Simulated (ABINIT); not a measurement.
# MgSe (P6_3mc) in ABINIT: band structure with TB-mBJ

Aim: the band structure of MgSe with TB-mBJ.

All numbers are computed with ABINIT 10.8.3 (patched build); they aren't measurements. Logs are shortened: lines on timing, memory, paths and dates and some standing lists are left out, and cuts for length are marked. The log counts tension as positive stress, the text compression.

## (1) The crystal as given

The structure is hexagonal, space group P6_3mc (No. 186). The conventional cell has a = 4.221 Å, b = 4.221 Å, c = 6.817 Å, α = 90.00°, β = 90.00°, γ = 120.00°. Around Se (site symmetry 3m) lie 4 Mg at 2.57 to 2.58 Å. Around Mg (site symmetry 3m) lie 4 Se at 2.57 to 2.58 Å.

The cell comes from a database or a generator and needn't be the stable form of this composition.

## (2) Band structure, TB-mBJ

Input file run.abi:

```
# Datasets: ground state, then fixed potential
ndtset 2

# Pseudopotentials
pp_dirpath "./"
pseudos "Se.LDA_PW-JTH.xml, Mg.LDA_PW-JTH.xml"

# Structure
acell 7.9774168772 7.9774168773 12.8817297676
rprim
     1.0000000000     0.0000000000     0.0000000000
    -0.5000000000     0.8660254038     0.0000000000
     0.0000000000     0.0000000000     1.0000000000
ntypat 2
znucl 34 12
natom 4
typat 1 1 2 2
xred
     0.3333333333     0.6666666667     0.3766877600
     0.6666666667     0.3333333333     0.8766877600
     0.3333333333     0.6666666667     0.9983122400
     0.6666666667     0.3333333333     0.4983122400

# Plane-wave basis
ecut 625.861884 eV
pawecutdg 45.0

# Exchange and correlation
ixc -208012
usekden 1
pawxcdev 0

# Bands and occupations
occopt 3
tsmear 0.05 eV

# SCF cycle
nstep 100
diemix 0.3
optforces 0
optstress 0

# Output
iomode 3
prtwf 0
prteig 0
prtebands 0
enunit 1
prtden1 1
prtkden1 1

# Dataset 1
kptopt1 1
ngkpt1 6 6 3
nshiftk1 1
shiftk1 0.0 0.0 0.0
nband1 20
tolvrs1 1.0e-7

# Dataset 2: bands along G-M-K-G-A-L-H-A
iscf2 -2
getden2 1
getkden2 1
nband2 26
nbdbuf2 4
tolwfr2 1.0e-11
kptopt2 -7
ndivsm2 5
prteig2 1
kptbounds2
     0.0000000000     0.0000000000     0.0000000000
     0.5000000000     0.0000000000     0.0000000000
     0.3333333333     0.3333333333     0.0000000000
     0.0000000000     0.0000000000     0.0000000000
     0.0000000000     0.0000000000     0.5000000000
     0.5000000000     0.0000000000     0.5000000000
     0.3333333333     0.3333333333     0.5000000000
     0.0000000000     0.0000000000     0.5000000000
```

Potentials or basis: JTH PAW LDA v2.0.

Started as:

```sh
> abinit run.abi > log 2>&1
```

run.abo:

```text
.Version 10.8.3 of ABINIT
 DATASET    1 : space group P6_3 m c (#186); Bravais hP (primitive hexag.)
================================================================================
 Values of the parameters that define the memory need for DATASET  1.
     intxc =       0    ionmov =       0      iscf =       7    lmnmax =       8
     lnmax =       4     mgfft =      60  mpssoang =       2    mqgrid =    3890
     natom =       4  nloc_mem =       2    nspden =       1   nspinor =       1
    nsppol =       1      nsym =      12    n1xccc =       1    ntypat =       2
    occopt =       3   xclevel =       2
       mpw =        3771          nfft =       77760          nkpt =          14
 PAW method is used; the additional fine FFT grid is defined by:
   mgfftf=        80    nfftf =    200000
================================================================================
================================================================================

 DATASET    2 : space group P6_3 m c (#186); Bravais hP (primitive hexag.)
================================================================================
 Values of the parameters that define the memory need for DATASET  2.
     intxc =       0    ionmov =       0      iscf =      -2    lmnmax =       8
     lnmax =       4     mgfft =      60  mpssoang =       2    mqgrid =    3890
     natom =       4  nloc_mem =       2    nspden =       1   nspinor =       1
    nsppol =       1      nsym =      12    n1xccc =       1    ntypat =       2
    occopt =       3   xclevel =       2
       mpw =        3771          nfft =       77760          nkpt =          56
 PAW method is used; the additional fine FFT grid is defined by:
   mgfftf=        80    nfftf =    200000
================================================================================
================================================================================

--------------------------------------------------------------------------------
------------- Echo of variables that govern the present computation ------------
--------------------------------------------------------------------------------
 -outvars: echo values of preprocessed input variables --------
            acell      7.9774168772E+00  7.9774168773E+00  1.2881729768E+01 Bohr
              amu      7.89600000E+01  2.43050000E+01
           diemix      3.00000000E-01
             ecut      2.30000000E+01 Hartree
           enunit           1
           getden1          0
           getden2          1
          getkden1          0
          getkden2          1
             iscf1          7
             iscf2         -2
                       outvar_i_n : Printing only first  50 k-points.
              ixc     -208012
           jdtset        1    2
                       outvar_i_n : Printing only first  50 k-points.
           kptopt1          1
           kptopt2         -7
         kptrlatt        6    0    0      0    6    0      0    0    3
          kptrlen1     3.86451893E+01
          kptrlen2     3.00000000E+01
            natom           4
            nband1         20
            nband2         26
           nbdbuf1          0
           nbdbuf2          4
           ndtset           2
           ndivsm1          0
           ndivsm2          5
            ngfft          36      36      60
          ngfftdg          50      50      80
             nkpt1         14
             nkpt2         56
            nstep         100
             nsym          12
           ntypat           2
           occopt           3
        optforces           0
        optstress           0
        pawecutdg      4.50000000E+01 Hartree
         pawxcdev           0
        prtebands           0
           prteig1          0
           prteig2          1
          prtkden           1
            prtwf           0
[... 283 lines left out ...]
  3.5914E-01  3.9030E-01
 Non-SCF case, kpt    2 (  0.05556  0.00000  0.00000), residuals and eigenvalues=
[... 535 lines left out ...]
 -1.5357E+00 -1.5357E+00 -4.0050E-01 -4.0050E-01 -4.8599E-02 -4.8599E-02
  1.0587E-03  1.0587E-03  2.4983E-03  2.4983E-03  2.1876E-01  2.1876E-01
  2.9447E-01  2.9447E-01  3.0526E-01  3.0526E-01  3.1666E-01  3.1666E-01
  4.2847E-01  4.2862E-01
 Non-SCF case, kpt   56 (  0.00000  0.00000  0.50000), residuals and eigenvalues=
  7.02E-12  9.43E-12  3.28E-12  4.59E-12  2.87E-12  2.50E-12  4.90E-12  7.83E-12
  1.63E-12  3.48E-12  1.17E-12  5.72E-12  2.64E-12  1.31E-12  1.87E-12  9.93E-12
  9.79E-13  9.66E-12  4.50E-12  2.05E-12  3.76E-12  4.08E-12  1.58E-12  7.21E-12
  1.16E-11  2.35E-11
 -2.8289E+00 -2.8289E+00 -1.5358E+00 -1.5358E+00 -1.5357E+00 -1.5357E+00
 -1.5357E+00 -1.5357E+00 -4.0081E-01 -4.0081E-01 -4.8357E-02 -4.8357E-02
  3.0627E-03  3.0627E-03  3.0627E-03  3.0627E-03  2.1520E-01  2.1520E-01
  3.0299E-01  3.0299E-01  3.0299E-01  3.0299E-01  3.1130E-01  3.1130E-01
  4.3029E-01  4.3029E-01

Result for kinetic energy density :

--------------------------------------------------------------------------------
 Total kinetic energy density [Ha/Bohr^3]
)     Maximum=    6.5044E-01  at reduced coord.    0.6800    0.3400    0.5000
)     Minimum=    3.5559E-04  at reduced coord.    0.0000    0.0000    0.1625
   Integrated=    1.4031E+01
--------------------------------------------------------------------------------

--- !ResultsGS
iteration_state: {dtset: 2, }
comment   : Summary of ground state results
lattice_vectors:
- [  7.9774169,   0.0000000,   0.0000000, ]
- [ -3.9887084,   6.9086457,   0.0000000, ]
- [  0.0000000,   0.0000000,  12.8817298, ]
lattice_lengths: [   7.97742,    7.97742,   12.88173, ]
lattice_angles: [ 90.000,  90.000, 120.000, ] # degrees, (23, 13, 12)
lattice_volume:   7.0995266E+02
convergence: {deltae:  0.000E+00, res2:  0.000E+00, residm:  9.987E-12, diffor:  0.000E+00, }
etotal    :  -1.23728544E+02
entropy   :   0.00000000E+00
fermie    :   1.08192559E-01
cartesian_stress_tensor: null
pressure_GPa: null
xred      :
- [  3.3333E-01,   6.6667E-01,   3.7669E-01, Se]
- [  6.6667E-01,   3.3333E-01,   8.7669E-01, Se]
- [  3.3333E-01,   6.6667E-01,   9.9831E-01, Mg]
- [  6.6667E-01,   3.3333E-01,   4.9831E-01, Mg]
cartesian_forces: null
force_length_stats: {min: null, max: null, mean: null, }
...

 Integrated electronic density in atomic spheres:
 ------------------------------------------------
 Atom  Sphere_radius  Integrated_density
    1        2.21132          4.14814680
    2        2.21132          4.14814680
    3        1.90158          8.17530591
    4        1.90158          8.17530591

================================================================================

 ----iterations are completed or convergence reached----

 Mean square residual over all n,k,spin=   49.268E-13; max=  99.866E-13
 reduced coordinates (array xred) for    4 atoms
       0.333333333333      0.666666666667      0.376687760000
       0.666666666667      0.333333333333      0.876687760000
       0.333333333333      0.666666666667      0.998312240000
       0.666666666667      0.333333333333      0.498312240000

 cartesian coordinates (angstrom) at end:
    1     -0.00000000001764     2.43726523038743     2.56777416820206
    2      2.11073360520284     1.21863261519372     5.97613308090215
    3     -0.00000000001764     2.43726523038743     6.80521284172318
    4      2.11073360520284     1.21863261519372     3.39685392902309
 length scales=  7.977416877200  7.977416877300 12.881729767600 bohr
              =  4.221467210423  4.221467210476  6.816717825400 angstroms
 Eigenvalues (   eV  ) for nkpt=  56  k points:
 kpt#   1, nband= 26, wtk=  1.00000, kpt=  0.0000  0.0000  0.0000 (reduced coord)
 -76.97803  -76.97800  -41.79128  -41.79018  -41.78878  -41.78878  -41.78859  -41.78859
 -11.15492  -10.62577   -2.47065   -0.10938   -0.10938    0.29130    0.29130    0.34884
   4.57983    5.56947    8.09379    8.09379    8.53632    9.01007    9.01007    9.77276
   9.77276   10.62054
 kpt#   2, nband= 26, wtk=  1.00000, kpt=  0.0556  0.0000  0.0000 (reduced coord)
 -76.97803  -76.97800  -41.79127  -41.79019  -41.78880  -41.78878  -41.78861  -41.78859
 -11.14295  -10.61957   -2.45007   -0.19699   -0.13329    0.19226    0.28305    0.33835
   4.70041    5.68114    8.00172    8.15838    8.59764    8.93518    9.08489    9.59587
   9.70234   10.43000
 kpt#   3, nband= 26, wtk=  1.00000, kpt=  0.1111  0.0000  0.0000 (reduced coord)
 -76.97802  -76.97800  -41.79125  -41.79020  -41.78887  -41.78880  -41.78868  -41.78861
 -11.10788  -10.60189   -2.38928   -0.43479   -0.19893   -0.06491    0.25756    0.30453
   5.01633    5.96917    7.81316    8.33781    8.64102    8.83774    9.18650    9.28642
   9.56795   10.14833
 kpt#   4, nband= 26, wtk=  1.00000, kpt=  0.1667  0.0000  0.0000 (reduced coord)
 -76.97802  -76.97800  -41.79121  -41.79023  -41.78897  -41.78883  -41.78880  -41.78863
[... 249 lines left out ...]
 -76.97801  -76.97801  -41.79073  -41.79073  -41.78876  -41.78876  -41.78870  -41.78870
 -10.87330  -10.87330   -1.34914   -1.34914   -0.10866   -0.10866    0.02186    0.02186
   6.21046    6.21046    7.67967    7.67967    8.49296    8.49296    8.70363    8.70363
  11.52646   11.55403
 kpt#  55, nband= 26, wtk=  1.00000, kpt=  0.0303  0.0303  0.5000 (reduced coord)
 -76.97801  -76.97801  -41.79073  -41.79073  -41.78870  -41.78870  -41.78869  -41.78869
 -10.89804  -10.89804   -1.32244   -1.32244    0.02881    0.02881    0.06798    0.06798
   5.95287    5.95287    8.01288    8.01288    8.30658    8.30658    8.61685    8.61685
  11.65924   11.66332
 kpt#  56, nband= 26, wtk=  1.00000, kpt=  0.0000  0.0000  0.5000 (reduced coord)
 -76.97802  -76.97802  -41.79074  -41.79074  -41.78869  -41.78869  -41.78869  -41.78869
 -10.90652  -10.90652   -1.31587   -1.31587    0.08334    0.08334    0.08334    0.08334
   5.85595    5.85595    8.24483    8.24483    8.24483    8.24483    8.47094    8.47094
  11.70875   11.70875

== END DATASET(S) ==============================================================
================================================================================

 -outvars: echo values of variables after computation  --------
            acell      7.9774168772E+00  7.9774168773E+00  1.2881729768E+01 Bohr
           etotal1    -1.2372854390E+02
            fcart1     9.9999999999E+99  9.9999999999E+99  9.9999999999E+99
                       9.9999999999E+99  9.9999999999E+99  9.9999999999E+99
                       9.9999999999E+99  9.9999999999E+99  9.9999999999E+99
                       9.9999999999E+99  9.9999999999E+99  9.9999999999E+99
            rprim      1.0000000000E+00  0.0000000000E+00  0.0000000000E+00
                      -5.0000000000E-01  8.6602540380E-01  0.0000000000E+00
                       0.0000000000E+00  0.0000000000E+00  1.0000000000E+00
           strten1     9.9999999999E+99  9.9999999999E+99  9.9999999999E+99
                       9.9999999999E+99  9.9999999999E+99  9.9999999999E+99
           xangst     -1.7639789928E-11  2.4372652304E+00  2.5677741682E+00
                       2.1107336052E+00  1.2186326152E+00  5.9761330809E+00
                      -1.7639789928E-11  2.4372652304E+00  6.8052128417E+00
                       2.1107336052E+00  1.2186326152E+00  3.3968539290E+00
             xred      3.3333333333E-01  6.6666666667E-01  3.7668776000E-01
                       6.6666666667E-01  3.3333333333E-01  8.7668776000E-01
                       3.3333333333E-01  6.6666666667E-01  9.9831224000E-01
                       6.6666666667E-01  3.3333333333E-01  4.9831224000E-01
 Calculation completed.
```

It took 12 min on 1 thread of Arm Neoverse V1, shared host; peak memory 0.27 GiB.

Results:

```
Band gap on the k mesh                                : 4.23 eV, direct
Band gap along the path                               : 4.23 eV, direct
Valence electrons inside the program's atomic spheres : Se 4.15; Mg 8.18
```

Levels at the corners of the path, in eV from the valence-band top:
```tsv
point	band 14	band 15	band 16	band 17	band 18	band 19
Γ	-0.06	-0.06	0.00	4.23	5.22	7.75
M	-1.07	-0.79	-0.39	5.38	5.89	6.31
K	-1.18	-1.18	-1.18	5.64	7.87	7.87
Γ	-0.06	-0.06	0.00	4.23	5.22	7.75
A	-0.27	-0.27	-0.27	5.51	5.51	7.90
L	-0.76	-0.73	-0.73	5.33	5.33	6.61
H	-1.67	-0.50	-0.50	6.17	6.17	7.20
A	-0.27	-0.27	-0.27	5.51	5.51	7.90
```

Caveat: the constant c of TB-mBJ comes from the pseudo density here, which moves gaps by up to 0.3 eV between sets of potentials; the PAW data sets were made with another functional, which shifts forces and pressure a little.
